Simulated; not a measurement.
A run of the program is set up as follows.

The input input.yaml:

```yaml
crystal:
  lattice:
    - [-1.918311, 2.206103, 6.370201]
    - [1.918311, -2.206103, 6.370201]
    - [1.918311, 2.206103, -6.370201]
  atoms:
    - { symbol: Sr, position: [0.341482, 0.351234, -0.010109] }
    - { symbol: Sr, position: [0.653236, 0.653444, 0.004031] }
    - { symbol: Cu, position: [0.013351, -0.004993, 0.005191] }
    - { symbol: F, position: [0.493261, 0.991529, 0.505625] }
    - { symbol: F, position: [0.241579, 0.737006, 0.503438] }
    - { symbol: O, position: [0.003522, 0.511481, 0.504499] }
    - { symbol: O, position: [0.752065, 0.258126, 0.48671] }
hamiltonian:
  xc: pbe
  pseudopotentials: { kind: paw }
kpoints:
  mp_grid: { grid: [9, 9, 9] }
scf:
  occupations: { method: fermi_dirac, width: 0.05 }
output:
  forces: true
  stress: true
  eigenvalues: true
```

Potentials or basis: built-in PAW.

Command:

```bash
$ dft run input.yaml --threads 4 --pin off --max-ram 10240MiB --backend cpu --events-out ev --progress --plain --runs-dir out
```

Question: What does it give for the band gap on the k mesh?

Answer: None (metal or under the smearing width).

Question: Predict the pressure.

Answer: 0.3 GPa.

Question: Predict the largest force.

Answer: 0.701 eV/Å.

Stress tensor (GPa, compression positive):
```
-0.18  0.05  0.10
 0.05  0.39  0.19
 0.10  0.19  0.63
```

Caveat: the pressure holds a Pulay correction of +0.5 GPa for the finite cutoff; an odd number of electrons without spin polarisation forces a metal; a magnetic or distorted state may lie lower; the run has no spin polarisation; semilocal functionals often make such compounds metallic where correlation or magnetic order opens a gap, which also shifts bond lengths.

The PBE single point behind this (7 atoms in its input) took 19 s on 4 threads of Intel Xeon Platinum 8488C (Sapphire Rapids), with a peak memory of 1.3 GiB. The host was shared, and the program was a development build.
